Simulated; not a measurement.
ZrPt3: pressure against volume

ZrPt3, Pm-3m, a = 3.997 Å. The structure is a COD entry; whether it is the stable form wasn't checked. The program: PBEsol, PAW, 420 eV, Γ-centred 10×10×10 mesh on 4 atoms, Gaussian smearing 0.10 eV; no spin polarisation. Symmetry fixes shape and atoms, so the cell is only scaled; pressure is positive in compression.

| V (Å³/atom) | P (GPa) |
| --- | --- |
| 14.049 | ? |
| 14.528 | 29.61 |
| 15.006 | 17.94 |
| 15.485 | 8.16 |
| 15.964 | -0.03 |
| 16.443 | -6.89 |
| 16.922 | -12.63 |
| 17.561 | -18.82 |

**Question.** Take V0 = 15.964 Å³/atom, count pressures from its P0 = -0.03 GPa, fit the third-order Birch–Murnaghan form to the other rows, and predict the missing pressure.

**Answer.** With the Eulerian strain f = ½[(V0/V)^(2/3) − 1] and y = (P − P0)/[3f(1 + 2f)^(5/2)], the form is the line y = B0 + 1.5 B0 (B0′ − 4) f. Rows (f, y): 0.03243, 260.4; 0.02106, 256.6; 0.01026, 252.9; -0.00976, 246.1; -0.01905, 243.0; -0.03079, 238.5. Means f = 0.0006917, y = 249.58; Σ(Δf)² = 0.003004, ΣΔfΔy = 1.033; the slope is their ratio. y = 249.3 + 344.0 f GPa, so B0 = 249.3 GPa and B0′ = 4 + 2 × (344.0)/(3 × 249.3) = 4.92. At V = 14.049, f = 0.04446, y = 264.59 and P = 43.64 GPa. The run gave 43.55 GPa, so the fit is 0.09 GPa too high, a small miss on the scale of the series.

Spin–orbit coupling is left out, which can shift energies with elements as heavy as these.

Wall times with 4 atoms in the input, where recorded: PBEsol single point (7 runs), 6.1 to 9.6 s each; PBEsol cell relaxation, 35 s. They ran on one thread of Arm Neoverse V1. Launch command: `dft run input.yaml --threads 1 --pin off --max-ram 2560MiB --backend cpu --events-out ev --progress --plain --runs-dir out`. Each time covers all that its run computed. The hosts were shared, and the program was a development build.
